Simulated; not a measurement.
**Hafnium, hcp: revPBE0 after revPBE**

How do the levels change when part of the exchange is made exact, and what does it cost? Spin polarisation is left out. The geometry was relaxed under revPBE beforehand and is kept. Exact exchange is dear, so the k-mesh is coarse, and revPBE is run on the same mesh for comparison.

Computed with an electronic-structure code (DFT, plane waves (420 eV) with PBE-made PAW files, scalar-relativistic; functionals as named at each step, unless a step says otherwise).

### Step 1. Starting point

Symmetry: P6_3/mmc, No. 194, hexagonal system. The conventional cell has a = 3.225 Å, b = 3.225 Å, c = 5.106 Å, α = 90.00°, β = 90.00°, γ = 120.00°. Hf (site symmetry -6m2) is surrounded by 12 Hf at 3.16 to 3.23 Å.

Coordinates:

```cif
data_structure
_symmetry_space_group_name_H-M 'P 1'
_symmetry_Int_Tables_number 1
_cell_length_a 3.2253
_cell_length_b 3.2253
_cell_length_c 5.1057
_cell_angle_alpha 90.000
_cell_angle_beta 90.000
_cell_angle_gamma 120.000
_cell_volume 46.00
loop_
_atom_site_label
_atom_site_type_symbol
_atom_site_fract_x
_atom_site_fract_y
_atom_site_fract_z
_atom_site_occupancy
Hf1 Hf 0.33333 0.66667 0.25000 1
Hf2 Hf 0.66667 0.33333 0.75000 1
```

### Step 2. revPBE, coarse mesh

The run with revPBE.

Contents of input.yaml:

```yaml
crystal:
  lattice:
    - [3.2252761513, 0.0, 0.0]
    - [-1.6126380756, 2.7931710812, 0.0]
    - [0.0, 0.0, 5.105671191]
  atoms:
    - { symbol: Hf, position: [0.3333333333, 0.6666666667, 0.25] }
    - { symbol: Hf, position: [0.6666666667, 0.3333333333, 0.75] }
hamiltonian:
  xc: revpbe
  pseudopotentials:
    kind: paw
    paw:
      Hf: "pseudopotentials/Hf.paw"
basis:
  ecutwfc: 420
  fft_grid_basis: typed
kpoints:
  mp_grid: { grid: [6, 6, 3], shift: [0, 0, 0] }
magnetization:
  spin_polarized: false
scf:
  occupations: { method: fermi_dirac, width: 0.1 }
```

### Step 3. revPBE0 on the coarse mesh

The run with revPBE0.

input.yaml, as its differences from that of step 2:

```diff
@@ -9,3 +9,3 @@
 hamiltonian:
-  xc: revpbe
+  xc: revpbe0
   pseudopotentials:
```

(Steps that only read results are left out.)

**Question.** What will these runs give? Wanted: revPBE: gap; revPBE0: gap.

**Answer**, as computed:

| quantity | value |
| --- | --- |
| revPBE: gap | none (levels filled in part) |
| revPBE0: gap | none (levels filled in part) |
| revPBE0: SCF cycles, exchange loops | 31, 4 |
| revPBE0: CPU time over that of revPBE | 23 |

In words: Both revPBE and revPBE0 leave levels filled in part. revPBE0 cost 23 times the CPU time of revPBE. revPBE0 needed 4 outer loops of the exchange operator. Absolute energies differ from functional to functional, by eV per atom at times, and say nothing by themselves.

**Sources of the measured values.**

The Raman-active E2g phonon at Γ lies at 85 cm⁻¹ at room temperature and atmospheric pressure, measured on a plate cut from a single crystal of 99.8% purity [1]. The source finds it close to the TO mode energy from neutron scattering [1].

For metallic hafnium, XPS with Al Kα radiation places the 4f7/2 level at 14.35 ± 0.05 eV, referenced to Ag 3d5/2 at 368.27 eV; the same paper quotes an earlier 14.31 eV [4]. A Hf(0001) substrate beneath a HfTe₅ film, measured with synchrotron light, gives 14.29 eV for 4f7/2 and 15.96 eV for 4f5/2 [3], a splitting of 1.67 eV. A calculation without spin-orbit coupling yields a single 4f level, to be compared with the weighted mean of this doublet, about 0.7 eV deeper than 4f7/2.

The superconducting transition temperature at atmospheric pressure is 0.128 K, quoted from earlier work [1]. In evaporated films on silicon, resistance appears on heating at 87 mK (60 nm) and 140 mK (97 nm) for a 99.95% source, and at 111 mK (100 nm) for a 99.9% source [2]. A 100 nm film on sapphire from the latter source gives 125 mK, and a 115 nm film on silicon has a critical temperature of 166.5 mK [2].

Two earlier X-ray diffraction experiments put the onset of the α to ω transition on compression at 45.8 GPa and, at room temperature, above 50.6 GPa [1]. Nonhydrostatic stress has been proposed as affecting the lower value [1]. Both show wide hysteresis [1], so neither onset is an equilibrium pressure.

The room-temperature resistivities, 6.7 × 10⁻⁷ Ω m for the 60 nm film and 6.9 × 10⁻⁷ Ω m for the 115 nm film [2], are doubtful as values for hafnium itself, being about twice the usual bulk figure. The normal-state resistivity of the thicker film at 20 mK is still about half its room-temperature value [2], a sign of strong defect or impurity scattering.

Sources

[1] "Phonon mode softening and elastic properties of hafnium under pressure" (2018, arXiv:1802.07531)
[2] "Investigation of Hafnium Thin Films for Design of TES Microcalorimeters" (2023, doi:10.3390/ma17010222)
[3] "Spontaneous Formation of a Superconductor-Topological Insulator-Normal Metal Layered Heterostructure" (2020, arXiv:2004.02742)
[4] "Hafnium silicide formation on Si(001)" (2002, arXiv:cond-mat/0202360)

Of two timed runs behind this (inputs of 2 atoms), the shorter needed 0.45 s of wall time and the longer 6.1 s, on 4 threads (processor not recorded). The program was a development build.
